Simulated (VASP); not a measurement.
# AlN: density of states

AlN, F-43m (no. 216), 2 atoms in the cell. PBE; PAW potentials Al, N (PBE set).

## Input

INCAR.step1:
```
SYSTEM = AlN
GGA = PE
ISMEAR = 0
SIGMA = 0.03
LWAVE = .False.
LCHARG = .True.
NBANDS = 20
PREC = Accurate
LASPH = .True.
LREAL = .False.
ALGO = Normal
EDIFF = 1E-6
NELM = 120
GGA_COMPAT = .False.
ENCUT = 640
EFERMI = MIDGAP
```

INCAR.step2, as INCAR.step1 but for:
```
- ISMEAR = 0
- SIGMA = 0.03
- LCHARG = .True.
+ ISMEAR = -5
+ LCHARG = .False.
+ NEDOS = 4001
+ LORBIT = 11
+ EMIN = -6.279
+ EMAX = 15.721
+ ICHARG = 11
```

KPOINTS.step1:
```
k-points
0
Gamma
  9 9 9
```

KPOINTS.step2:
```
Automatic mesh
0
Gamma
  25 25 25
  0 0 0
```

POSCAR:
```
AlN
1.0
    0.0000000000      2.1839935596      2.1839935596
    2.1839935596      0.0000000000      2.1839935596
    2.1839935596      2.1839935596      0.0000000000
Al N
1 1
Direct
    0.0000000000      0.0000000000      0.0000000000
    0.2500000000      0.2500000000      0.2500000000
```

Commands (each step's output is kept before the next begins):
```
cat potpaw_PBE.64/Al/POTCAR potpaw_PBE.64/N/POTCAR > POTCAR
cp INCAR.step1 INCAR
cp KPOINTS.step1 KPOINTS
mpirun -np 1 vasp_std > vasp.out
cp INCAR.step2 INCAR
cp KPOINTS.step2 KPOINTS
mpirun -np 1 vasp_std > vasp.out
```

## Result

- Gap on the mesh (eV): 3.342
- Fermi level (eV): 7.641

VASP 6.6.1 took 58 s on 1 core (Intel Xeon 6975P-C (Granite Rapids)), a shared host.
